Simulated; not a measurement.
**GaSb: what symmetry allows forces and stress to be**

```
Ga Sb
1.0
    -2.75343    2.75343    1.59071
     2.75343   -2.75343    1.59071
     2.75343    2.75343   -1.59071
Ga Sb
1 1
Direct
  0.25817 0.75000 0.50817
  0.00000 0.00000 0.00000
```

Computed with DFT PBEsol, scalar-relativistic, plane waves, PAW.

Settings: cutoff 420 eV, Γ-centred mesh 14×14×14 on the computed 2-atom cell, Gaussian smearing of 0.10 eV; no spin polarisation.

This distorted cell has space group Cm, with 2 operations.

Problem. Without a calculation: in which directions can each atom feel a force?

Solution. A force must be left unchanged by every operation that keeps its atom in place, so it lies in the space that those operations leave fixed. Atoms that the group maps onto each other feel forces of one size.
| atom | site symmetry | operations at the site | equivalent to atom | allowed force (Cartesian) |
| --- | --- | --- | --- | --- |
| Ga1 | m | 2 | 1 | in the plane normal to (1.00, 0.00, 0.00) |
| Sb2 | m | 2 | 2 | in the plane normal to (1.00, 0.00, 0.00) |

That leaves 4 independent force components of 6, tied by 2 conditions that the forces sum to zero, so 2 remain. A relaxation in this cell that keeps the symmetry moves the atoms in these directions alone.

Problem. And the stress tensor?

Solution. It must be invariant under the point group, which leaves 4 independent components: xz, xy vanish.

Problem. Do the computed values obey this?

Solution. Yes. Forces (eV/Å):
```
Ga1  0.000 -0.133 -0.007
Sb2  0.000  0.133  0.007
```

Stress (GPa, compression positive, xx yy zz yz xz xy): -2.63 -2.46 -3.52 0.27 0.00 0.00. The program imposes the same operations on density, forces and stress, so this confirms the analysis and is no independent test of the calculation.

This form isn't the usual stable structure of the compound.

Time and hardware: the PBEsol single point behind this (2 atoms in its input) needed 1.8 min of wall time on one thread (processor not recorded). Launch command: `dft run input.yaml --threads 1 --pin off --max-ram 1331MiB --backend cpu --events-out ev --progress --plain --runs-dir out`. The program was a development build.
